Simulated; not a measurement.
## SrCl2 under changes of volume

One of the cells (28.299 Å³/atom); the others are scaled copies at fixed shape and fractional positions:

```xyz
3
Lattice="0.0000 3.4884 3.4884 3.4884 0.0000 3.4884 3.4884 3.4884 0.0000" Properties=species:S:1:pos:R:3 pbc="T T T"
Sr    0.0000    0.0000    0.0000
Cl    5.2325    5.2325    5.2325
Cl    1.7442    1.7442    1.7442
```

| Item | Value |
| --- | --- |
| Program | unnamed code |
| Functional | r2SCAN |
| Potentials or basis | all-electron LAPW, scalar-relativistic |
| Cutoff | 144 eV (chosen from the basis error) |
| Basis error allowed | 0.002 eV/atom |
| k mesh | 7 × 7 × 7 |
| Occupations | fermi-dirac, width 0.05 eV |
| Spin | no spin polarisation |

```csv
volume (Å³/atom),energy over the lowest point (meV/atom),pressure (GPa),gap on the mesh (eV)
26.601,16.75,3.0,6.06
27.167,7.85,2.0,6.07
27.733,?,?,?
28.299,0.00,0.3,6.00
28.865,0.32,-0.5,5.93
29.431,3.12,-1.1,5.85
29.997,8.11,-1.7,5.78
```

Problem. What does the run at 27.733 Å³/atom give?

Solution. Energy over the lowest point 2.40 meV/atom; pressure 1.1 GPa; gap on the mesh 6.08 eV.

Worked out: A Birch-Murnaghan fit of order 3 (a polynomial in V^(-2/3)) to the other rows has its minimum at 28.51 Å³/atom with B0 = V·E''(V) = 37 GPa and B' = 4.6. It gives 2.39 meV/atom at 27.733 Å³/atom, against the run's 2.40, and -dE/dV = 1.1 GPa, against 1.1. A parabola through the other rows of the gap, of slope -1.64 eV per unit of ln V there, gives 6.04 eV, against the run's 6.08.

Energies are extrapolated to zero smearing.

Caveats: an odd mesh through Γ misses points on the zone boundary, where band edges often lie. Spin-orbit coupling on Sr is left out.

Time and hardware: 7 timed runs behind this (r2SCAN single point; inputs of 3 atoms) needed 3.8 to 4.9 s of wall time each (median 4.1 s), on 2 threads of Intel Xeon Platinum 8259CL (Skylake/Cascade Lake). Launch command: `dft run input.yaml --threads 2 --pin off --max-ram 6144MiB --backend cpu --events-out ev --progress --plain --runs-dir out`. The hosts were shared, so the times are rough. The program was a development build.
